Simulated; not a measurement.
The following input was run with the unnamed code.

```yaml
crystal:
  lattice:
    - [3.7995047369, 0.0, 0.0]
    - [0.0, 3.7995047369, 0.0]
    - [0.0, 0.0, 3.7995047369]
  atoms:
    - { symbol: Ca, position: [0.0, 0.0, 0.0] }
    - { symbol: Hg, position: [0.5, 0.5, 0.5] }
basis:
  ecutwfc: 420
kpoints:
  mp_grid: { grid: [8, 8, 8] }
  band_path:
    path:
      - [[0.0, 0.0, 0.0], [0.0, 0.5, 0.0], [0.5, 0.5, 0.0], [0.0, 0.0, 0.0], [0.5, 0.5, 0.5], [0.0, 0.5, 0.0]]
      - [[0.5, 0.5, 0.5], [0.5, 0.5, 0.0]]
    npoints: 4
hamiltonian:
  xc: hse06
scf:
  occupations: { method: gaussian, width: 0.1 }
output:
  forces: true
  stress: true
  eigenvalues: true
  populations: true
  dos: { projected: true, de: 0.02 }
  bader: false
  write_density: true
  write_potential: true
  elf: true
  volumetric_format: npy
```

Command:
```bash
dft run input.yaml --threads 2 --pin off --max-ram 5120MiB --backend cpu --events-out ev --progress --plain --runs-dir out
```

Theory: unnamed code, DFT HSE06, scalar-relativistic, plane waves, PAW.

From the run's log, abridged (iterations and final results):

```
SCF iter   1: F=—  HF=-15631.422740 eV  |F-HF|=—  |Δ(HF+E_count)|=         —  Δρ=2.89e-3  dr2=4.22e-3  ethr=1.77e-3  ⟨swp⟩=9.7  Hψ=3029  notcnv=0
SCF iter   2: F=—  HF=-15631.422439 eV  |F-HF|=—  |Δ(HF+E_count)|=   3.00e-4  Δρ=1.18e-3  dr2=7.80e-4  ethr=1.41e-5  ⟨swp⟩=3.7  Hψ=1752  notcnv=0  defer=2
SCF iter   3: F=—  HF=-15631.422404 eV  |F-HF|=—  |Δ(HF+E_count)|=   3.57e-5  Δρ=4.05e-4  dr2=1.28e-4  ethr=2.60e-6  ⟨swp⟩=3.0  Hψ=1391  notcnv=0
SCF iter   4: F=—  HF=-15631.422421 eV  |F-HF|=—  |Δ(HF+E_count)|=   1.70e-5  Δρ=7.33e-5  dr2=5.06e-6  ethr=1.67e-8  ⟨swp⟩=3.3  Hψ=2595  notcnv=0
SCF iter   5: F=—  HF=-15631.422420 eV  |F-HF|=—  |Δ(HF+E_count)|=   3.32e-7  Δρ=2.19e-5  dr2=3.03e-7  ethr=1.67e-8  ⟨swp⟩=3.4  Hψ=1342  notcnv=0
SCF iter   6: F=—  HF=-15631.422420 eV  |F-HF|=—  |Δ(HF+E_count)|=   3.05e-8  Δρ=4.35e-6  dr2=9.61e-9  ethr=1.01e-9  ⟨swp⟩=4.3  Hψ=1513  notcnv=0
SCF iter   7: F=-15631.422420 eV  HF=-15631.422420 eV  |F-HF|=2.06e-10  |Δ(HF+E_count)|=   4.42e-9  Δρ=1.06e-6  dr2=8.08e-10  ethr=3.20e-11  ⟨swp⟩=3.9  Hψ=1486  notcnv=0
SCF 1 converged in 7 iterations: F = -15631.422420 eV  dr2 = 8.08e-10
Initial density: handed on by an earlier stage of this run
Initial wavefunctions: those handed on with the density
Functional: x = pbe(κ = 0.804, μ = 0.21951497) + 0.25 (exact − pbe) at short range (hse, ω = 0.20786987 Å⁻¹), c = pbe(β = 0.06672455); HSE06 as pw.x's `hse` composes it (authors' and Libxc's form: `xc: wpbeh`)
Exchange kernel: α = 0.2500, screened, ω = 0.2079 Å⁻¹, Wigner–Seitz truncation, v(0) = 1046.9302 eV·Å³, q-mesh 8×8×8, nearest image of the exchange supercell L = 30.40 Å, pair-density grid 18×18×18, without the augmentation charges, whose exchange is taken in its separable form by FFT convolution over the k-point mesh (sized by the pseudopotential files, 25×25×25 at the most), smooth part of the exact exchange by density-matrix convolution
Frozen-core exchange: fock
SCF iter   1: F=—  HF=-15635.427860 eV  |F-HF|=—  |Δ(HF+E_count)|=         —  Δρ=7.44e-3  dr2=4.39e-2  ethr=1.05e-4  ⟨swp⟩=5.6  Hψ=3267  notcnv=0
SCF iter   2: F=—  HF=-15635.416179 eV  |F-HF|=—  |Δ(HF+E_count)|=   1.17e-2  Δρ=3.61e-3  dr2=1.53e-2  ethr=1.05e-4  ⟨swp⟩=3.0  Hψ=1441  notcnv=0
SCF iter   3: F=—  HF=-15635.412131 eV  |F-HF|=—  |Δ(HF+E_count)|=   4.05e-3  Δρ=1.05e-3  dr2=1.58e-3  ethr=3.78e-5  ⟨swp⟩=3.2  Hψ=1636  notcnv=0
SCF iter   4: F=—  HF=-15635.420237 eV  |F-HF|=—  |Δ(HF+E_count)|=   8.11e-3  Δρ=7.48e-4  dr2=6.17e-4  ethr=3.49e-6  ⟨swp⟩=4.7  Hψ=1930  notcnv=0
SCF iter   5: F=—  HF=-15635.419990 eV  |F-HF|=—  |Δ(HF+E_count)|=   2.47e-4  Δρ=2.05e-4  dr2=4.73e-5  ethr=2.03e-6  ⟨swp⟩=3.3  Hψ=1404  notcnv=0
SCF iter   6: F=—  HF=-15635.419977 eV  |F-HF|=—  |Δ(HF+E_count)|=   1.38e-5  Δρ=3.43e-5  dr2=1.86e-5  ethr=1.31e-7  ⟨swp⟩=4.0  Hψ=1541  notcnv=0
SCF iter   7: F=-15635.420196 eV  HF=-15635.420197 eV  |F-HF|=5.58e-7  |Δ(HF+E_count)|=   2.20e-4  Δρ=8.97e-5  dr2=2.20e-6  ethr=1.26e-9  ⟨swp⟩=5.8  Hψ=2673  notcnv=0
SCF 2 stopped early in 7 iterations: F = -15635.420196 eV  dr2 = 2.20e-6
hybrid outer 1: dexx = +1.006e-2 eV, tail = 3.92e-5 eV
Exchange kernel: α = 0.2500, screened, ω = 0.2079 Å⁻¹, Wigner–Seitz truncation, v(0) = 1046.9302 eV·Å³, q-mesh 8×8×8, nearest image of the exchange supercell L = 30.40 Å, pair-density grid 18×18×18, without the augmentation charges, whose exchange is taken in its separable form by FFT convolution over the k-point mesh (sized by the pseudopotential files, 25×25×25 at the most), smooth part of the exact exchange by density-matrix convolution
Frozen-core exchange: fock
SCF iter   1: F=—  HF=-15635.420197 eV  |F-HF|=—  |Δ(HF+E_count)|=         —  Δρ=7.53e-5  dr2=9.96e-7  ethr=6.53e-7  ⟨swp⟩=4.6  Hψ=1753  notcnv=0
SCF iter   2: F=—  HF=-15635.420197 eV  |F-HF|=—  |Δ(HF+E_count)|=   1.27e-7  Δρ=3.52e-5  dr2=3.64e-7  ethr=3.12e-9  ⟨swp⟩=3.5  Hψ=1413  notcnv=0
SCF iter   3: F=—  HF=-15635.420197 eV  |F-HF|=—  |Δ(HF+E_count)|=   7.39e-8  Δρ=4.16e-6  dr2=7.60e-8  ethr=1.01e-9  ⟨swp⟩=2.2  Hψ=1216  notcnv=0  defer=1
SCF iter   4: F=-15635.420197 eV  HF=-15635.420197 eV  |F-HF|=5.45e-9  |Δ(HF+E_count)|=   3.45e-7  Δρ=3.01e-6  dr2=7.39e-9  ethr=5.33e-11  ⟨swp⟩=4.7  Hψ=2174  notcnv=0  defer=3
SCF 3 converged in 4 iterations: F = -15635.420197 eV  dr2 = 7.39e-9
  Residual-converged pass: ⟨swp⟩=2.3  Hψ=1185  notcnv=0  max |occ|·‖R‖ = 2.4e-6 eV (tolerance 2.4e-6 eV) dr2=7.39e-9  dr2_onsite=7.17e-10  max |Δocc| = 1.9e-12
hybrid outer 2: dexx = +5.508e-7 eV, tail = 3.40e-8 eV, Δε = 1.91e-3 eV (about 6.43e-5 eV left of the loop's levels)
hybrid SCF converged: 2 outer / 11 inner (+7 warm-up), last move |dexx| = 5.51e-7 eV, tail = 3.40e-8 eV
Stability not checked: this state was not tested for a lower state beside it, because the functional holds exact exchange (a hybrid, or Hartree-Fock), whose exchange loop this test does not read (fock_operator; see scf.lower_state_search)
Free energy (F): -15635.420198 eV
Frozen-core exchange: fock
Harris-Foulkes:  -15635.420198 eV  (|F-HF|=5.45e-9)
Internal energy: -15635.412316 eV  (E = F + TS)
E sigma→0 (E₀):  -15635.416257 eV
Entropy (-TS):   -0.007881 eV (-3.941 meV/atom)
Fermi energy:    10.538522 eV
--- Per-component energies (eV) ---
  E_band       = -664.500224
  E_kinetic    = 881.293222
  E_local      = -3712.061242  (includes V_loc(G=0)·N_el)
  E_nonlocal   = 135.581204
  E_hartree    = 1521.994679
  E_xc         = -285.915137
  E_vxc        = -343.893398  (∫ρ·V_xc dr)
  E_exx        = -105.560006  (= α·E_x^exact, valence–valence)
  E_paw        = -10772.664100  (= ΣΔE_a)
  E_vpaw       = -458.291024  (= ΣTr[D̂ρ^β])
  E_aug_tail   = 0.000915  (compensation charges beyond the density's cutoff)
  E_ewald      = -3296.097533
  E_core_change = -1.984319  (= ΣΔE_core)
  E_smearing   = -0.007881  (= −TS)
--- Forces (eV/Å), atoms counted from 1 ---
  atom   1  Ca     0.00000000     0.00000000     0.00000000
  atom   2  Hg     0.00000000     0.00000000     0.00000000
--- Stress (GPa, compression-positive) ---
       -0.375261       0.000000       0.000000
        0.000000      -0.375261       0.000000
        0.000000       0.000000      -0.375261
  P = ⅓ Tr σ = -0.3753 GPa (-3.753 kbar)
--- Band table (eV; the first three rows and the last of 35) ---
  k-point 0: bands = ["-109.7716", "-56.9012", "-56.9012", "-56.9012", "-34.5366", "-14.0173", "-14.0173", "-14.0173", "1.7281", "1.7281", "2.2258", "2.2258", "2.2258", "2.3975", "12.9589", "12.9589", "15.3218", "15.3218", "15.3218"]
  k-point 1: bands = ["-109.7716", "-56.9014", "-56.9012", "-56.9012", "-34.5355", "-14.0356", "-14.0161", "-14.0161", "1.7396", "1.7828", "2.2053", "2.2053", "2.2305", "2.6101", "12.3383", "12.9626", "14.7001", "14.7001", "14.8907"]
  k-point 2: bands = ["-109.7716", "-56.9017", "-56.9011", "-56.9011", "-34.5327", "-14.0797", "-14.0134", "-14.0134", "1.7673", "1.8951", "2.1564", "2.1564", "2.2421", "3.2595", "10.5261", "12.9718", "14.0521", "14.0521", "15.1769"]
  k-point 34: bands = ["-109.7716", "-56.9021", "-56.9021", "-56.9021", "-34.5148", "-14.1038", "-14.1038", "-14.1038", "1.8781", "1.8781", "1.8781", "2.5023", "2.5023", "8.7597", "9.8854", "9.8854", "9.8854", "15.7906", "15.7906"]
--- Löwdin populations: 2 sites ---
  site symbol q [e]
     0     Ca      9.1882
     1     Hg     19.6466
  spilling = 0.038839 (of n_electrons = 30.000000)
```

The run converged.

Time: 7.4 min on 2 threads of Arm Neoverse V1, with other jobs on the host, peak memory 3.6 GiB.

Spin–orbit coupling is left out, which can shift energies with elements as heavy as these.